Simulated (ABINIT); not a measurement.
Set up this calculation in ABINIT 10.8.3 (patched build), as the native input.

```
Task                : single point
Functional          : LDA
Potentials or basis : PseudoDojo NC SR LDA v0.4.1 standard
Cutoff              : 1061 eV
k mesh              : 7 × 7 × 4
Occupations         : fermi-dirac, width 0.05 eV
Spin                : no spin polarisation
```

Crystal: TiSe2.

```
Se Ti
1.0
     3.53600    0.00000    0.00000
    -1.76800    3.06227    0.00000
     0.00000    0.00000    6.00400
Se Ti
2 1
Direct
  0.66667 0.33333 0.74480
  0.33333 0.66667 0.25520
  0.00000 0.00000 0.00000
```

The input as run:

run.abi

```
# Pseudopotentials
pp_dirpath "./"
pseudos "Se.upf, Ti.upf"

# Structure
acell 3.536 3.536 6.004 Angstrom
rprim
     1.0000000000     0.0000000000     0.0000000000
    -0.5000000000     0.8660254038     0.0000000000
     0.0000000000     0.0000000000     1.0000000000
ntypat 2
znucl 34 22
natom 3
typat 1 1 2
xred
     0.6666666667     0.3333333333     0.7448000000
     0.3333333333     0.6666666667     0.2552000000
     0.0000000000     0.0000000000     0.0000000000

# Plane-wave basis
ecut 39.0

# k points
kptopt 1
ngkpt 7 7 4
nshiftk 1
shiftk 0.0 0.0 0.0

# Exchange and correlation
ixc 7

# Bands and occupations
nband 27
occopt 3
tsmear 0.00183747

# SCF cycle
nstep 100
tolvrs 1.0e-10

# Output
iomode 3
prtwf 0
prtden 0
prteig 0
prtebands 0
enunit 2
```

Potentials or basis: PseudoDojo NC SR LDA v0.4.1 standard.

Launch:

```console
$ abinit run.abi > log 2>&1
```

Results of the run:

```yaml
Pressure: -5.3 GPa
Largest_force: 0.272 eV/Å
Band_gap_on_the_k_mesh: none (metal or under the smearing width)
Valence_electrons_inside_the_program's_atomic_spheres: Se 13.26; Ti 9.46
```

Wall time 2.8 min on 1 thread of Arm Neoverse V1, with other jobs on the host, peak memory 0.13 GiB.
